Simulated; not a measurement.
## InTe under changes of volume

One of the cells (29.218 Å³/atom); the others are scaled copies at fixed shape and fractional positions:

```
Te In
1.0
     0.00000    3.08000    3.08000
     3.08000    0.00000    3.08000
     3.08000    3.08000    0.00000
Te In
1 1
Direct
  0.50000 0.50000 0.50000
  0.00000 0.00000 0.00000
```

| Quantity | Value |
| --- | --- |
| Program | unnamed code |
| Functional | BLYP |
| Potentials or basis | built-in PAW |
| Cutoff | 420 eV (not typed: the program's choice for these potentials) |
| k mesh | 8 × 8 × 8 |
| Occupations | fermi-dirac, width 0.05 eV |
| Spin | no spin polarisation |

| volume (Å³/atom) | energy over the lowest point (meV/atom) | pressure (GPa) |
| --- | --- | --- |
| 27.465 | 156.90 | 11.3 |
| 28.049 | 118.72 | 9.7 |
| 28.634 | 86.05 | 8.3 |
| 29.218 | 58.28 | 7.0 |
| 29.802 | ? | ? |
| 30.387 | 15.66 | 4.8 |
| 30.971 | 0.00 | 3.8 |

Problem. What does the run at 29.802 Å³/atom give?

Solution. Energy over the lowest point 34.96 meV/atom; pressure 5.8 GPa.

Worked out: A Birch-Murnaghan fit of order 3 (a polynomial in V^(-2/3)) to the other rows has no minimum within the range. It gives 34.99 meV/atom at 29.802 Å³/atom, against the run's 34.96, and -dE/dV = 5.8 GPa, against 5.8.

Energies are extrapolated to zero smearing.

Caveats: the PAW data sets come from PBE, with cores solved anew for the run's functional, which leaves a small shift of forces and pressure.

Time and hardware: 7 timed runs behind this (BLYP single point; inputs of 2 atoms) needed 0.86 to 1.1 s of wall time each (median 0.95 s), on 2 threads of Arm Neoverse V2. Launch command: `dft run input.yaml --threads 2 --pin off --max-ram 5120MiB --backend cpu --events-out ev --progress --plain --runs-dir out`. The hosts were shared, so the times are rough. The program was a development build.
